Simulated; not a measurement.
## SrGaGeH: do energies and stresses tell the same story?

These are results of DFT r2SCAN, scalar-relativistic, plane waves, PAW, not measurements.

Settings: cutoff 500 eV, Γ-centred mesh 9×9×6 on the computed 4-atom cell, Gaussian smearing of 0.02 eV; no spin polarisation.

Relaxed cell: P3m1, a = 4.213 Å, b = 4.213 Å, c = 4.990 Å, α = 90.00°, β = 90.00°, γ = 120.00°, 4 atoms in the primitive cell. Whether it is the stable form of this composition wasn't checked.

Energies at zero smearing and pressures from the stress tensor, at volumes with shape and atoms relaxed:
```csv
V (Å³/atom),E − E(first) (meV/atom),P (GPa)
18.026,0.00,3.52
18.601,-9.19,1.64
19.177,-12.10,0.01
19.752,-9.57,-1.39
20.327,-2.36,-2.60
```

**Question.** Check P = −dE/dV between neighbouring volumes, and get the bulk modulus from the pressures alone.

**Answer.** With 1 eV/Å³ = 160.2 GPa:
```tsv
middle V (Å³/atom)	−ΔE/ΔV (GPa)	mean P (GPa)
18.314	2.560	2.579
18.889	0.809	0.826
19.464	-0.704	-0.688
20.040	-2.007	-1.993
```

The two differ by 0.02 GPa at most. The mean of two end pressures misses the average over a step by about ΔV² P″/12, up to 0.02 GPa here; with that taken off 0.00 GPa remains. Around V = 19.177 Å³/atom, the two neighbours give B = −V ΔP/ΔV = 19.177 × 3.03 / 1.151 = 50.4 GPa, against B0 = 50.2 GPa from the Birch–Murnaghan fit of the energies.

Cost: 6 runs of about 17 core-minutes in all, on Arm Neoverse V2 (shared hosts).